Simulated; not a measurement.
**Sn2Pt: equation of state with r2SCAN**

Crystal: Sn2Pt.

```
Pt Sn
1.0
     0.00000    3.21250    3.21250
     3.21250    0.00000    3.21250
     3.21250    3.21250    0.00000
Pt Sn
1 2
Direct
  0.00000 0.00000 0.00000
  0.75000 0.75000 0.75000
  0.25000 0.25000 0.25000
```

```json
{
  "Program": "unnamed code",
  "Task": "equation of state",
  "Functional": "r2SCAN",
  "Potentials or basis": "all-electron LAPW, scalar-relativistic",
  "Basis error allowed": "0.002 eV/atom",
  "k mesh": "7 × 7 × 7",
  "Occupations": "fermi-dirac, width 0.05 eV",
  "Spin": "no spin polarisation"
}
```

| Quantity | Value |
| --- | --- |
| Equilibrium volume | 22.73 Å³/atom |
| Bulk modulus | 109 GPa |
| Pressure derivative of the bulk modulus | 4.5 |

Energy against volume, from the lowest point:
```tsv
volume (Å³/atom)	energy (meV/atom)
20.776	66.54
21.218	38.07
21.660	18.03
22.102	5.62
22.544	0.00
22.986	0.50
23.428	6.50
```

All runs of the series together: 64 s on 2 threads of Arm Neoverse V2, with other jobs on the host.

The run has no spin-orbit coupling, so splittings on Pt are missing. Zero-point motion and thermal expansion aren't in these numbers.
